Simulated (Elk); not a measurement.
Pb: the change of interstitial charge with volume per atom

Results calculated with Elk 11.2.3 patched, not measured. All-electron APW+lo DFT of a crystal at fixed atoms; charges and moments inside the muffin-tin spheres and between them, moments signed along the start.

Cell of the first row (space group C2/m, No. 12):
```
CELL_PARAMETERS angstrom
2.97660 -1.71460 0.00000
2.97660 1.71460 0.00000
-2.07230 0.00000 5.97080
ATOMIC_POSITIONS crystal
Pb 0.09149 0.09149 0.27371
Pb 0.90851 0.90851 0.72629
```

Settings of every row: method all-electron APW+lo; functional PBE; relativity scalar; k mesh 10x10x5; filling fermi-dirac; smearing width 0.0272 eV; radius times cutoff 8; density cutoff 16 1/bohr; wave l max 10; potential l max 7; inner l max 3; radial mesh scale 2; empty states per atom 8; radial step 4; loop limit 120; point nuclei yes; added local orbitals none.

Atom:
```
element  start moment (sign of the seed field)  sphere radius (Å)
     Pb                                      0             1.4817
     Pb                                      0             1.4817
```

Limits: no spin-orbit coupling on heavy atoms; the cell comes from a prototype or a list of computed structures and needn't be the stable phase.

```
row  volume per atom (Å³)  interstitial charge (electrons)
  1                30.473                           3.2735
  2                31.121                           3.3079
  3                31.445                           3.3243
  4                31.769                           3.3402
  5                32.093                                ?
  6                32.418                           3.3706
  7                32.742                           3.3851
  8                33.066                           3.3991
  9                 33.39                           3.4127
 10                33.714                           3.4258
 11                34.363                           3.4509
```

Question: what interstitial charge should row 5 give?

Worked fit of interstitial charge. Take t = volume per atom − 32, in Å³. The shown rows have t = -1.527, -0.879, -0.555, -0.231, 0.418, 0.742, 1.066, 1.39, 1.714, 2.363. Least squares give interstitial charge = 3.35118 + 0.047392 × t − 0.002221 × t² electrons; a straight line predicts inner rows, each left out in turn, worse (root mean square 0.0022 against 9.4e-05 electrons). The rows lie off it by -0.0001, 0.0001, 0.0001, 0.0001, 0.0000, 0.0000, -0.0001, -0.0001, -0.0001, 0.0001. The withheld row has t = 0.093, so the fit gives 3.35118 + 0.047392 × (0.093) − 0.002221 × (0.093)² = 3.3556 electrons.

The calculation gave 3.3556 electrons. The fit meets it to the printed digit.

Time and hardware: 11 timed runs behind this (inputs of 2 atoms) took 60 s to 3.3 min of wall time each (median 63 s), on one thread of Arm Neoverse N1 or Intel Xeon Platinum 8488C (Sapphire Rapids), where recorded. Launch command of the longest: `OMP_NUM_THREADS=1 elk`. Some hosts were shared with other jobs, which can slow a run.
